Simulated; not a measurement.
**Point defect: Te on a S site in WS2**

Method: DFT PBE+D3(BJ), scalar-relativistic, plane waves, PAW. Settings: 420 eV cutoff, 2×2×2 k-mesh, Gaussian smearing of 0.01 eV, no spin polarisation.

Host crystal, relaxed:

```
CELL_PARAMETERS angstrom
3.15972 0.00000 0.00000
-1.57986 2.73639 0.00000
0.00000 0.00000 16.93947
ATOMIC_POSITIONS crystal
W 0.33333 0.66667 0.00000
S 0.66667 0.33333 0.90696
S 0.66667 0.33333 0.09304
```

Supercell of 48 atoms, rows in host cell vectors: 4 0 0; -4 -4 0; 0 0 -1. Atoms relax at the host's cell, keeping the symmetry that the supercell leaves at the site. The cell is small, so energies carry finite-size errors of tenths of an eV. The host's Kohn–Sham gap is 1.92 eV. Atoms are taken from and returned to the elements' standard states.

Spin-orbit coupling is left out, which matters for the bands and energies of heavy elements.

Defect: Te on a S site set at (0.667, 0.333, 0.907) of the host cell. Before relaxation its nearest neighbours are 3 W at 2.41 Å.

```json
{"charge": "0", "E_f at the valence band top (eV)": "1.35", "moment (μB)": "0.00", "largest move (Å)": "0.47", "atoms near the site": "3 W at 2.72 Å"}
```

Wall times with 48 atoms in the input, where recorded: PBE+D3(BJ) single point, 54 s on 4 threads of Arm Neoverse V1; PBE+D3(BJ) relaxation, 5.5 min on 4 threads of Arm Neoverse V2. This isn't a like-for-like benchmark. The machines were shared, and the program was a development build.
